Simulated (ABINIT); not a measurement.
Crystal: BaO2.

```
Ba O
1.0
    -1.90080    1.90080    3.38930
     1.90080   -1.90080    3.38930
     1.90080    1.90080   -3.38930
Ba O
1 2
Cartesian
  0.0000 0.0000 0.0000
  0.0000 0.0000 4.1302
  0.0000 0.0000 2.6484
```

Base run:

```yaml
Program: ABINIT 10.8.3 (patched build)
Functional: PBE
Potentials_or_basis: JTH PAW PBE v2.0
Cutoff: 626 eV
k_mesh: 10 × 10 × 10
Occupations: fermi-dirac, width 0.05 eV
Spin: no spin polarisation
```

Its results: band gap on the k mesh 2.17 eV, direct; pressure 4.3 GPa; largest force 0.065 eV/Å.

Question: After a change of settings the same cell gave: band gap on the k mesh 1.96 eV, direct; pressure -3.7 GPa; largest force 0.549 eV/Å. Which change was it?
A. functional from PBE to LDA; potentials or basis from JTH PAW PBE v2.0 to JTH PAW LDA v2.0
B. functional from PBE to PBEsol
C. functional from PBE to r2SCAN; cutoff from 626 eV to 762 eV; fine-grid cutoff from 1224.51 eV to 1360.57 eV

Answer: A.

Caveats: this set's barium file shifts pressures by 1.5 GPa and gaps by 0.1 eV against other sets; spin-orbit coupling is left out, which moves the levels of the heavy elements; the atomic spheres overlap.

Wall-clock times with 3 atoms in the input: PBE single point, 91 s; LDA band structure, 2.5 min; PBEsol band structure, 2.7 min; r2SCAN band structure, 8.1 min. They ran on one thread of Arm Neoverse V2 or Intel Xeon 6975P-C (Granite Rapids). Each time covers all that its run computed. The hosts were shared with other jobs, which can slow a run.
